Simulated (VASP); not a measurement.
Crystal: RhPb.

```
Rh Pb
1.0
     5.67800    0.00000    0.00000
    -2.83900    4.91729    0.00000
     0.00000    0.00000    4.42800
Rh Pb
3 3
Direct
  0.50000 0.00000 0.00000
  0.50000 0.50000 0.00000
  0.00000 0.50000 0.00000
  0.33333 0.66667 0.50000
  0.66667 0.33333 0.50000
  0.00000 0.00000 0.00000
```

```yaml
Program: VASP 6.6.1
Task: relaxation of cell and atoms
Functional: LDA
Potentials_or_basis: VASP PAW LDA potentials, release 64 (Rh_pv, Pb_d)
Cutoff: 600 eV
k_mesh: 9 × 9 × 8
Occupations: methfessel-paxton, width 0.1 eV
Spin: no spin polarisation
```

At the start: pressure -3.2 GPa; volume 20.61 Å³/atom.

**Question.** How do energy, volume and symmetry change on relaxing?

**Answer.** Over 5 steps the energy falls by 5.2 meV/atom and the volume is 20.11 Å³/atom (-2.4 %); space group P6/mmm (No. 191, to 0.05 Å).

Step by step:
| step | energy change (eV) | largest force (eV/Å) | pressure (GPa) | volume (Å³) |
| --- | --- | --- | --- | --- |
| 1 | 0.0000 | 0.0000 | -3.21 | 123.63 |
| 2 | 0.0417 | 0.0000 | 5.63 | 116.38 |
| 3 | -0.0308 | 0.0000 | -0.02 | 120.69 |
| 4 | -0.0309 | 0.0000 | 0.06 | 120.64 |
| 5 | -0.0311 | 0.0000 | 0.03 | 120.65 |

Final structure:
```
CELL_PARAMETERS angstrom
5.62379 0.00000 0.00000
-2.81190 4.87035 0.00000
0.00000 0.00000 4.40490
ATOMIC_POSITIONS crystal
Rh 0.50000 0.00000 0.00000
Rh 0.50000 0.50000 0.00000
Rh 0.00000 0.50000 0.00000
Pb 0.33333 0.66667 0.50000
Pb 0.66667 0.33333 0.50000
Pb 0.00000 0.00000 0.00000
```

The LDA cell relaxation behind this (6 atoms in its input) needed 13 min on 2 MPI ranks of Intel Xeon Platinum 8559C (Emerald Rapids). Command: `mpirun -np 2 vasp_std > vasp.out`. The host was shared, so the time is rough.
